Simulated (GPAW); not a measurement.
TiS2:

```xyz
3
Lattice="3.4120 0.0000 0.0000 -1.7060 2.9549 0.0000 0.0000 0.0000 5.6950" Properties=species:S:1:pos:R:3 pbc="T T T"
Ti    0.0000    0.0000    0.0000
S     1.7060    0.9850    4.2713
S     0.0000    1.9699    1.4238
```

| Property | Result |
| --- | --- |
| Program | GPAW 26.7.0 |
| Task | relaxation of cell and atoms |
| Functional | PBEsol |
| Dispersion | D4 |
| Potentials or basis | PAW data sets generated in the run's folder for this functional |
| Cutoff | 600 eV |
| Basis | pw |
| k mesh | 9 × 9 × 5 |
| Occupations | fermi-dirac, width 0.05 eV |
| Spin | no spin polarisation |

At the start: pressure -4.9 GPa; volume 19.14 Å³/atom.

Question: How do energy, volume and symmetry change on relaxing?

Answer: Over 32 steps the energy falls by 19.6 meV/atom and the volume is 17.30 Å³/atom (-9.6 %); space group P-3m1 (No. 164, to 0.05 Å).

Step by step:
| step | energy change (eV) | largest force (eV/Å) | pressure (GPa) | volume (Å³) |
| --- | --- | --- | --- | --- |
| 1 | 0.0000 | 0.2336 | -4.92 | 57.42 |
| 2 | -0.0100 | 0.1433 | -4.25 | 57.08 |
| 3 | -0.0235 | 0.0213 | -2.99 | 56.46 |
| 4 | -0.0327 | 0.2229 | -1.35 | 55.65 |
| 5 | -0.0352 | 0.3917 | 0.24 | 54.80 |
| 6 | -0.0363 | 0.4603 | 1.27 | 54.06 |
| 7 | -0.0409 | 0.4064 | 1.54 | 53.51 |
| 8 | -0.0474 | 0.2455 | 1.10 | 53.15 |
| 9 | -0.0501 | 0.0041 | 0.07 | 52.92 |
| 10 | -0.0503 | 0.0024 | 0.07 | 52.92 |
| 11 | -0.0506 | 0.0008 | 0.06 | 52.92 |
| 12 | -0.0510 | 0.0053 | 0.06 | 52.92 |
| 13 | -0.0516 | 0.0109 | 0.04 | 52.93 |
| 14 | -0.0522 | 0.0171 | 0.03 | 52.93 |
| 15 | -0.0529 | 0.0235 | 0.01 | 52.94 |
| 16 | -0.0536 | 0.0297 | -0.02 | 52.94 |
| 17 | -0.0544 | 0.0357 | -0.06 | 52.95 |
| 18 | -0.0552 | 0.0408 | -0.11 | 52.95 |
| 19 | -0.0561 | 0.0443 | -0.17 | 52.94 |
| 20 | -0.0570 | 0.0455 | -0.25 | 52.92 |
| 21 | -0.0578 | 0.0445 | -0.32 | 52.88 |
| 22 | -0.0585 | 0.0417 | -0.37 | 52.80 |
| 23 | -0.0590 | 0.0380 | -0.37 | 52.67 |
| 24 | -0.0593 | 0.0332 | -0.30 | 52.47 |
| 25 | -0.0592 | 0.0244 | -0.17 | 52.21 |
| 26 | -0.0586 | 0.0060 | 0.00 | 51.90 |
| 27 | -0.0586 | 0.0052 | -0.01 | 51.90 |
| 28 | -0.0586 | 0.0037 | -0.01 | 51.90 |
| 29 | -0.0587 | 0.0015 | -0.01 | 51.90 |
| 30 | -0.0587 | 0.0010 | -0.02 | 51.90 |
| 31 | -0.0587 | 0.0034 | -0.02 | 51.90 |
| 32 | -0.0587 | 0.0055 | -0.02 | 51.89 |

Final structure:
```cif
data_structure
_symmetry_space_group_name_H-M 'P 1'
_symmetry_Int_Tables_number 1
_cell_length_a 3.3270
_cell_length_b 3.3270
_cell_length_c 5.4135
_cell_angle_alpha 90.000
_cell_angle_beta 90.000
_cell_angle_gamma 120.000
_cell_volume 51.89
loop_
_atom_site_label
_atom_site_type_symbol
_atom_site_fract_x
_atom_site_fract_y
_atom_site_fract_z
_atom_site_occupancy
Ti1 Ti 0.00000 0.00000 0.00000 1
S1 S 0.66667 0.33333 0.73558 1
S2 S 0.33333 0.66667 0.26442 1
```

Caveat: the real-space grid changes only in steps as the cell moves; pairwise dispersion overbinds metals, which lowers pressure and volume.

Cost: the PBEsol+D4 cell relaxation behind this (3 atoms in its input) needed 32 min of wall time on one thread of Arm Neoverse V1. The host was shared with other jobs, which can slow a run.
